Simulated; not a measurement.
# ScSi (Cmcm): equation of state

How stiff is ScSi in PBE, and what volume does it want? The cell is scaled to several volumes.

Program: an electronic-structure code. These are calculated values, not measurements. Logs are shortened: lines on timing, memory, paths and dates and some standing lists are left out, and cuts for length are marked.

**1. The structure**

The structure is orthorhombic, space group Cmcm (No. 63). The conventional cell has a = 3.994 Å, b = 9.907 Å, c = 3.667 Å, α = 90.00°, β = 90.00°, γ = 90.00°. Sc (site symmetry m2m) has 7 Si at 2.77 to 2.95 Å as nearest neighbours. Around Si (site symmetry m2m) lie 2 Si at 2.43 Å and 5 Sc at 2.77 to 2.78 Å.

The cell is a database's computed one.

**2. Single point, PBE, 17.05 Å³/atom (volume scaled by 0.94)**

Input file input.yaml:

```yaml
crystal:
  lattice:
    - [1.9561928695, -4.8523718111, 0.0]
    - [1.9561928695, 4.8523718111, 0.0]
    - [0.0, 0.0, 3.5925819871]
  atoms:
    - { symbol: Sc, position: [0.86079297, 0.13920703, 0.25] }
    - { symbol: Sc, position: [0.13920703, 0.86079297, 0.75] }
    - { symbol: Si, position: [0.58056394, 0.41943606, 0.25] }
    - { symbol: Si, position: [0.41943606, 0.58056394, 0.75] }
hamiltonian:
  xc: pbe
  pseudopotentials: { kind: paw }
kpoints:
  mp_grid: { grid: [7, 7, 7] }
scf:
  occupations: { method: fermi_dirac, width: 0.05 }
output:
  forces: true
  stress: true
  eigenvalues: true
```

Potentials or basis: built-in PAW.

Started as:

```bash
$ dft run input.yaml --threads 2 --pin off --max-ram 5120MiB --backend cpu --events-out ev --progress --plain --runs-dir out
```

Output:

```text
Warning: RAYON_NUM_THREADS=2 ignored (pool sized by the plan → 2); use --threads N
Engine: dft, x86_64-unknown-linux-gnu
Pseudopotentials: kind: paw
Pseudopotential: Sc, paw, valence charge 11, recommended cutoff 420 eV (normal), Sc.paw
Pseudopotential: Si, paw, valence charge 4, recommended cutoff 420 eV (normal), Si.paw
Functional definition: PBE
  parameter kappa = 0.804
  parameter beta = 0.06672455060314922
  exchange = pbe_x(kappa = kappa, mu = beta*pi^2/3)
  correlation = pbe_c(beta = beta)
Crystal: 4 atoms, lattice volume = 68.203 Å³
Basis set: ecut = 420 eV, 1323 PW (Γ), exchange–correlation on 72×72×50 points (8 copies of the dense FFT grid, shifted against one another)
Bands: 19, of which v1, the nominal top of the filled ones, is band 15 counted from 1 (14 counted from 0)
Symmetry: 8 space group operations
Space group: Cmcm (ITA 63), of the structure as read, at distance tolerance 4.1e-5 Å
k-points: 64 of 343
Non-local potential: Sc, projectors of the file, l = 0: 3, l = 1: 2, l = 2: 3, l = 3: 1
Non-local potential: Si, projectors of the file, l = 0: 2, l = 1: 2, l = 2: 2
PAW form: soft (Blöchl's): semilocal exchange-correlation on the pseudo side does not see the compensation charge
PAW one-centre angular grid: Sc, 590 points (default); XC on 64 Gauss nodes
PAW one-centre angular grid: Si, 110 points (default); XC on 64 Gauss nodes
Initial density: superposition of atomic densities (neutral atoms: chi_scale 0, normalization atom), corrected by the library's trained network
Initial wavefunctions: pseudopotential atomic-orbital guess
Functional: x = pbe(κ = 0.804, μ = 0.2195149727645171), c = pbe(β = 0.06672455060314922)
SCF iter   1: F=—  HF=-5546.498665 eV  |F-HF|=—  |Δ(HF+E_count)|=         —  Δρ=2.31e-3  dr2=2.50e-3  ethr=1.77e-3  ⟨swp⟩=5.5  Hψ=6285  notcnv=0
preconditioner: auto → Kerker (q_TF=auto, 2.379 Å⁻¹)  [metal: Δε(μ)=0.014 eV  Ē_g=5.679 eV  σ=0.050 eV  W_gap=0.07  n_scr=12 (ndim 8)  ℏωp=16.8 eV  f_vac=0.000  D(μ)=2.69/eV (n_scr^D=26)]
SCF iter   2: F=—  HF=-5546.498280 eV  |F-HF|=—  |Δ(HF+E_count)|=   3.85e-4  Δρ=1.34e-3  dr2=9.98e-4  ethr=8.33e-6  ⟨swp⟩=1.6  Hψ=1857  notcnv=0
SCF iter   3: F=—  HF=-5546.498414 eV  |F-HF|=—  |Δ(HF+E_count)|=   1.34e-4  Δρ=2.22e-4  dr2=3.80e-5  ethr=3.33e-6  ⟨swp⟩=2.5  Hψ=1744  notcnv=0
SCF iter   4: F=—  HF=-5546.498418 eV  |F-HF|=—  |Δ(HF+E_count)|=   4.40e-6  Δρ=6.55e-5  dr2=2.91e-6  ethr=1.27e-7  ⟨swp⟩=2.6  Hψ=1805  notcnv=0
iter 5 did not close the SCF: its close was put off for the readings that it lacked (scf_convergence_deferred on its scf_iter line)
SCF iter   5: F=-5546.498418 eV  HF=-5546.498418 eV  |F-HF|=1.05e-8  |Δ(HF+E_count)|=   1.48e-7  Δρ=1.03e-5  dr2=6.58e-8  ethr=9.71e-9  ⟨swp⟩=2.0  Hψ=1618  notcnv=0
SCF iter   6: F=-5546.498418 eV  HF=-5546.498418 eV  |F-HF|=1.05e-9  |Δ(HF+E_count)|=   5.71e-9  Δρ=3.07e-6  dr2=5.80e-9  ethr=2.19e-10  ⟨swp⟩=2.1  Hψ=4393  notcnv=0
SCF 1 converged in 6 iterations: F = -5546.498418 eV  dr2 = 5.80e-9
SCF converged after 6 iterations
Free energy (F): -5546.498418 eV
Harris-Foulkes:  -5546.498418 eV  (|F-HF|=1.05e-9)
Internal energy: -5546.476923 eV  (E = F + TS)
E sigma→0 (E₀):  -5546.487671 eV
Entropy (-TS):   -0.021495 eV (-5.374 meV/atom)
Fermi energy:    11.181338 eV
--- Per-component energies (eV) ---
  E_band       = -248.287490
  E_kinetic    = 612.968830
  E_local      = -1672.640617  (includes V_loc(G=0)·N_el)
  E_nonlocal   = 217.649226
  E_hartree    = 595.319390
  E_xc         = -324.581262
  E_vxc        = -359.267335  (∫ρ·V_xc dr)
  E_paw        = -2936.986809  (= ΣΔE_a)
  E_vpaw       = -237.634356  (= ΣTr[D̂ρ^β])
  E_aug_tail   = 0.000034  (compensation charges beyond the density's cutoff)
  E_ewald      = -2038.205716
  E_smearing   = -0.021495  (= −TS)
  E_closure    = -0.000000  (closes the sum)
  Σ components = -5546.498418   (vs F -5546.498418, Δ=0.00e0)
--- Forces (eV/Å), atoms counted from 1 ---
  atom   1  Sc     0.00000000     0.06621082     0.00000000
  atom   2  Sc     0.00000000    -0.06621082     0.00000000
  atom   3  Si     0.00000000    -0.17507948     0.00000000
  atom   4  Si     0.00000000     0.17507948     0.00000000
  max |Σ_I F_I| component: 5.55e-17 eV/Å
--- Stress (GPa, compression-positive) ---
        6.604291       0.000000       0.000000
        0.000000       7.520581       0.000000
        0.000000       0.000000       7.979082
  P = ⅓ Tr σ = 7.3680 GPa (73.680 kbar)
--- Band table (eV; the first three rows and the last of 64) ---
  k-point 0: bands = ["-37.8218", "-37.7742", "-16.6209", "-16.5166", "-16.4743", "-16.4672", "-16.3607", "-16.3504", "-0.0519", "5.1801", "7.9049", "8.8800", "9.5991", "9.9051", "11.2152", "11.9398", "12.6699", "13.1987", "13.2012"]
  k-point 1: bands = ["-37.8182", "-37.7753", "-16.6065", "-16.5124", "-16.4805", "-16.4742", "-16.3755", "-16.3718", "0.1845", "5.2577", "7.9958", "8.0706", "8.8892", "11.0594", "11.0661", "11.1907", "12.5038", "13.2435", "13.6917"]
  k-point 2: bands = ["-37.8088", "-37.7791", "-16.5671", "-16.5071", "-16.5016", "-16.4752", "-16.4344", "-16.4038", "0.8776", "4.8487", "7.0315", "8.4891", "8.9428", "10.2298", "10.3594", "11.0830", "12.9917", "13.4570", "13.8491"]
  k-point 63: bands = ["-37.7928", "-37.7905", "-16.6187", "-16.6059", "-16.4967", "-16.4729", "-16.3822", "-16.3700", "2.3262", "3.7043", "6.2627", "7.5206", "9.5077", "9.9268", "10.7617", "11.3219", "12.3896", "13.0487", "13.3795"]
```

It took 6 s on 2 threads of Intel Xeon at 2.70GHz, shared host; peak memory 0.41 GiB.

What came out:

```yaml
Free_energy: -5546.4984 eV
Pressure: 7.4 GPa
Largest_force: 0.175 eV/Å
Band_gap_on_the_k_mesh: none (metal or under the smearing width)
```

**3. Single point, PBE, 17.41 Å³/atom (volume scaled by 0.96)**

Edit input.yaml of step 2 so:

```diff
@@ -2,5 +2,5 @@
   lattice:
-    - [1.9561928695, -4.8523718111, 0.0]
-    - [1.9561928695, 4.8523718111, 0.0]
-    - [0.0, 0.0, 3.5925819871]
+    - [1.9699693295, -4.8865445695, 0.0]
+    - [1.9699693295, 4.8865445695, 0.0]
+    - [0.0, 0.0, 3.6178826938]
   atoms:
@@ -21 +21,5 @@
   eigenvalues: true
+  write_density: true
+  write_potential: true
+  elf: true
+  volumetric_format: npy
```

Potentials or basis: built-in PAW.

Started as:

```bash
$ dft run input.yaml --threads 2 --pin off --max-ram 5120MiB --backend cpu --events-out ev --progress --plain --runs-dir out
```

Wall time 5.3 s (2 threads of Intel Xeon at 2.70GHz, shared host); peak memory 0.41 GiB.

The run converged. Its results:

```yaml
Free_energy: -5546.5529 eV
Pressure: 4.7 GPa
Largest_force: 0.140 eV/Å
Band_gap_on_the_k_mesh: none (metal or under the smearing width)
```

**4. Single point, PBE, 17.78 Å³/atom (volume scaled by 0.98)**

Edit input.yaml of step 3 so:

```diff
@@ -2,5 +2,5 @@
   lattice:
-    - [1.9699693295, -4.8865445695, 0.0]
-    - [1.9699693295, 4.8865445695, 0.0]
-    - [0.0, 0.0, 3.6178826938]
+    - [1.9835557542, -4.9202459418, 0.0]
+    - [1.9835557542, 4.9202459418, 0.0]
+    - [0.0, 0.0, 3.6428343974]
   atoms:
@@ -21,5 +21 @@
   eigenvalues: true
-  write_density: true
-  write_potential: true
-  elf: true
-  volumetric_format: npy
```

Started as:

```bash
$ dft run input.yaml --threads 2 --pin off --max-ram 5120MiB --backend cpu --events-out ev --progress --plain --runs-dir out
```

Run time: 3.3 s. Hardware: 2 threads of Intel Xeon at 2.70GHz, shared host; peak memory 0.41 GiB.

Results (log left out):

* Free energy: -5546.5845 eV
* Pressure: 2.3 GPa
* Largest force: 0.109 eV/Å
* Band gap on the k mesh: none (metal or under the smearing width)

**5. Single point, PBE, 18.14 Å³/atom**

Edit input.yaml of step 4 so:

```diff
@@ -2,5 +2,5 @@
   lattice:
-    - [1.9835557542, -4.9202459418, 0.0]
-    - [1.9835557542, 4.9202459418, 0.0]
-    - [0.0, 0.0, 3.6428343974]
+    - [1.9969585645, -4.9534918553, 0.0]
+    - [1.9969585645, 4.9534918553, 0.0]
+    - [0.0, 0.0, 3.66744889]
   atoms:
```

Started as:

```bash
$ dft run input.yaml --threads 2 --pin off --max-ram 5120MiB --backend cpu --events-out ev --progress --plain --runs-dir out
```

Run time: 4.3 s. Hardware: 2 threads of Intel Xeon at 2.70GHz, shared host; peak memory 0.41 GiB.

Results (log left out):

| Item | Value |
| --- | --- |
| Free energy | -5546.5954 eV |
| Pressure | 0.1 GPa |
| Largest force | 0.082 eV/Å |
| Band gap on the k mesh | none (metal or under the smearing width) |

**6. Single point, PBE, 18.50 Å³/atom (volume scaled by 1.02)**

Edit input.yaml of step 5 so:

```diff
@@ -2,5 +2,5 @@
   lattice:
-    - [1.9969585645, -4.9534918553, 0.0]
-    - [1.9969585645, 4.9534918553, 0.0]
-    - [0.0, 0.0, 3.66744889]
+    - [2.0101838411, -4.9862973932, 0.0]
+    - [2.0101838411, 4.9862973932, 0.0]
+    - [0.0, 0.0, 3.6917373388]
   atoms:
@@ -21 +21,5 @@
   eigenvalues: true
+  write_density: true
+  write_potential: true
+  elf: true
+  volumetric_format: npy
```

Potentials or basis: built-in PAW.

Started as:

```bash
$ dft run input.yaml --threads 2 --pin off --max-ram 5120MiB --backend cpu --events-out ev --progress --plain --runs-dir out
```

Run time: 5.8 s. Hardware: 2 threads of Intel Xeon at 2.70GHz, shared host; peak memory 0.42 GiB.

It converged, with:

```
Free energy            : -5546.5876 eV
Pressure               : -1.8 GPa
Largest force          : 0.058 eV/Å
Band gap on the k mesh : none (metal or under the smearing width)
```

**7. Single point, PBE, 18.86 Å³/atom (volume scaled by 1.04)**

Edit input.yaml of step 6 so:

```diff
@@ -2,5 +2,5 @@
   lattice:
-    - [2.0101838411, -4.9862973932, 0.0]
-    - [2.0101838411, 4.9862973932, 0.0]
-    - [0.0, 0.0, 3.6917373388]
+    - [2.0232373487, -5.0186768549, 0.0]
+    - [2.0232373487, 5.0186768549, 0.0]
+    - [0.0, 0.0, 3.7157103309]
   atoms:
@@ -21,5 +21 @@
   eigenvalues: true
-  write_density: true
-  write_potential: true
-  elf: true
-  volumetric_format: npy
```

Started as:

```bash
$ dft run input.yaml --threads 2 --pin off --max-ram 5120MiB --backend cpu --events-out ev --progress --plain --runs-dir out
```

Run time: 4.3 s. Hardware: 2 threads of Intel Xeon at 2.70GHz, shared host; peak memory 0.42 GiB.

It converged, with:

```
Free energy            : -5546.5630 eV
Pressure               : -3.6 GPa
Largest force          : 0.051 eV/Å
Band gap on the k mesh : none (metal or under the smearing width)
```

**8. Single point, PBE, 19.23 Å³/atom (volume scaled by 1.06)**

Edit input.yaml of step 7 so:

```diff
@@ -2,5 +2,5 @@
   lattice:
-    - [2.0232373487, -5.0186768549, 0.0]
-    - [2.0232373487, 5.0186768549, 0.0]
-    - [0.0, 0.0, 3.7157103309]
+    - [2.0361245582, -5.0506438114, 0.0]
+    - [2.0361245582, 5.0506438114, 0.0]
+    - [0.0, 0.0, 3.7393779138]
   atoms:
```

Started as:

```bash
$ dft run input.yaml --threads 2 --pin off --max-ram 5120MiB --backend cpu --events-out ev --progress --plain --runs-dir out
```

Wall time 3.6 s (2 threads of Intel Xeon at 2.70GHz, shared host); peak memory 0.42 GiB.

Results (log left out):

* Free energy: -5546.5232 eV
* Pressure: -5.2 GPa
* Largest force: 0.069 eV/Å
* Band gap on the k mesh: none (metal or under the smearing width)

**9. Equation of state, PBE**

Potentials or basis: built-in PAW.

This step only gathers the single runs of the series.

What came out:

| Quantity | Value |
| --- | --- |
| Equilibrium volume | 18.16 Å³/atom |
| Bulk modulus at fixed shape and positions | 102 GPa |
| Pressure derivative of the bulk modulus | 4.1 |

Energy against volume, from the lowest point:
| volume (Å³/atom) | energy (meV/atom) |
| --- | --- |
| 17.051 | 24.24 |
| 17.413 | 10.62 |
| 17.776 | 2.73 |
| 18.139 | 0.00 |
| 18.502 | 1.94 |
| 18.865 | 8.09 |
| 19.227 | 18.05 |

Caveat: the cell was scaled at fixed shape and fractional positions, which overstates the stiffness of a crystal with free parameters, most of all of layers and chains.
